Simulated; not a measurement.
# Zr on a Ti site in BaTiO3, calculated

Level of theory: PBE, no spin polarisation, scalar-relativistic; plane waves to 420 eV (PAW set soft_2), k-mesh 2×2×2 shifted by half a step.

The relaxed host crystal (Kohn–Sham gap 2.39 eV):

```yaml
crystal:
  lattice:
    - [3.97250, 0.00000, 0.00000]
    - [0.00000, 2.89044, 2.91539]
    - [0.00000, -2.89044, 2.91539]
  atoms:
    - { symbol: Ba, position: [0.00000, 0.00828, 0.00828] }
    - { symbol: Ti, position: [0.50000, 0.52446, 0.52446] }
    - { symbol: O, position: [0.50000, 0.97317, 0.48994] }
    - { symbol: O, position: [0.50000, 0.48994, 0.97317] }
    - { symbol: O, position: [0.00000, 0.48406, 0.48406] }
```

Supercell of 30 atoms, rows of the matrix [[-1,-1,-1],[1,-1,-1],[0,-2,1]] times the cell vectors; Zr on a Ti site at (0.500, 0.524, 0.524) in fractions of the cell above. Atoms are relaxed at the host's cell. The cell loses 1 of its 6 Ti, so this is a heavily doped crystal.

**Question.** How does the lattice relax around the defect, and where do the electrons go?

**Answer.** Distances from the Zr atom (Å), by shell of the perfect crystal:

| shell | perfect crystal | relaxed, charge 0 |
| --- | --- | --- |
| 2 O | 1.85 | 2.04 |
| 2 O | 2.00 | 2.07 |
| 2 O | 2.27 | 2.20 |

```json
{"charge": "0", "gap of the cell on the mesh (eV)": "2.62", "carriers": "none in the bands"}
```

On this mesh the host's own supercell has a gap of 2.59 eV.

Formation energy of the neutral defect: -0.70 eV, taking atoms from and to the elements' standard states (no corrections for gases), so it belongs to those chemical potentials alone.

A negative value doesn't mean that the atoms enter by themselves: with the elements as reservoirs, compounds of them would form first.

Caveats: semilocal functionals make gaps too small, which shifts levels too; small supercell, so energies and levels can be off by tenths of an eV; the atoms kept the symmetry of the start, so a distorted state could lie lower.

Cost: 4 of the runs behind this (inputs of 5 to 30 atoms) needed 4 to 30 s of wall time each, on 8 threads of Intel Xeon Platinum 8259CL (Skylake/Cascade Lake). Of these: PBE single point (30 atoms), 4 s; PBE cell relaxation (5 atoms), 15 s; PBE relaxation (30 atoms), 30 s. Launch command: `dft run input.yaml --threads 8 --pin off --max-ram 16384MiB --backend cpu --events-out ev --progress --plain --runs-dir out`. Each time covers all that its run computed. The machines were shared, and the program was a development build.
